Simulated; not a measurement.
**What moves the pressure of TaRu?**

```xyz
2
Lattice="3.0410 0.0000 0.0000 0.0000 3.0410 0.0000 0.0000 0.0000 3.4098" Properties=species:S:1:pos:R:3 pbc="T T T"
Ta    1.5205    1.5205    1.7049
Ru    0.0000    0.0000    0.0000
```

Atom numbers follow the list: Ta1, Ru2.

The conventional cell has a = 3.041 Å, b = 3.041 Å, c = 3.410 Å, α = 90.00°, β = 90.00°, γ = 90.00°. Ta (atom 1) has 8 Ru at 2.74 Å and 4 Ta at 3.04 Å as nearest neighbours. Around Ru (atom 2) lie 8 Ta at 2.74 Å and 4 Ru at 3.04 Å.

The cell is the one relaxed in the Materials Project (mp-1601), not relaxed further here; entries there can be hypothetical.

Spin polarisation is left out, and whether a magnetic state lies lower isn't shown here.

Method: DFT, r2SCAN, all-electron LAPW, scalar-relativistic.

Sampling and basis: a Γ-centred 11×11×10 k mesh, Fermi–Dirac smearing of 0.05 eV, basis error target 0.25 meV/atom, no spin polarisation.

Spin–orbit coupling is off unless a change turns it on.

In this reference run the pressure is -0.3 GPa (positive in compression). Each change below is made alone, on the same k mesh, with fractional coordinates held unless an atom is moved; x, y and z are the Cartesian axes.

Order the changes by the shift of the pressure, most negative first.
A. volume scaled by 0.97
B. x and y strained by +3 %, z held
C. volume scaled by 1.03
D. x and y strained by -3 %, z held
E. atom 2 (Ru) moved by (0.0849, 0.0849, 0.0000) Å

B (-14.2 GPa), C (-7.4 GPa), E (+1.1 GPa), A (+8.7 GPa), D (+18.5 GPa).

Timing: 6 timed runs behind this (inputs of 2 atoms) took 41 s to 1.8 min of wall time each (median 64 s), on one thread (processor not recorded). The program was a development build.
